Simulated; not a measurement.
## PbSe: what 6 defects on Pb sites do to their neighbours

Host: PbSe (rock salt type, Fm-3m), a cell from the COD. Each run holds one defect in a supercell and relaxes the ions at the host's lattice; DFT with the program (plane waves and PAW, scalar-relativistic, PBE). Charged cells have a uniform background.

Problem. How do the neighbours respond to each defect?

Solution. 

```
   defect  cell charge  atoms in the cell  neighbours in the host (Å)  after relaxing (Å)  change (%)  gap on the mesh (eV)
  vacancy           -2                 53                6 Se at 3.06                3.08        +0.8                   0.4
Na for Pb           -1                 54                6 Se at 3.06                3.05        -0.5                   0.4
Mg for Pb            0                 54                6 Se at 3.06                2.85        -6.9                   0.4
In for Pb           +1                 54                6 Se at 3.06                2.86        -6.5                   0.2
Cs for Pb           -1                 54                6 Se at 3.06                3.26        +6.7                   0.5
Ba for Pb            0                 54                6 Se at 3.06                3.15        +3.0                   0.4
```

The neighbours move outwards for vacancy (-2), Cs for Pb (-1) and Ba for Pb. They move inwards for Mg for Pb and In for Pb (+1). The widest shell is that of Cs for Pb (-1) (+6.7 %), the tightest that of Mg for Pb (-6.9 %). Over the substituted atoms the rank correlation of the mean distance with the covalent radius of the new atom is 1.00; the charge of the cells differs too.

The perfect cells hold 54 atoms, so the defects feel their images. The atoms started on their sites, so minima off the site may be missed. Runs in which the defect rebuilt its surroundings (a neighbour moved by more than 0.75 Å, or the shell split) are left out, so the table shows the tamer cases.

Run times: 6 timed runs behind this (inputs of 53 to 54 atoms) took 2 to 6 min of wall time each (median 3.3 min), on 4 threads of various Arm Neoverse and Intel Xeon processors. Launch command: `dft run input.yaml --threads 4 --pin off --max-ram 10240MiB --backend cpu --events-out ev --progress --plain --runs-dir out`. The machines were shared with other jobs. The program was a development build.
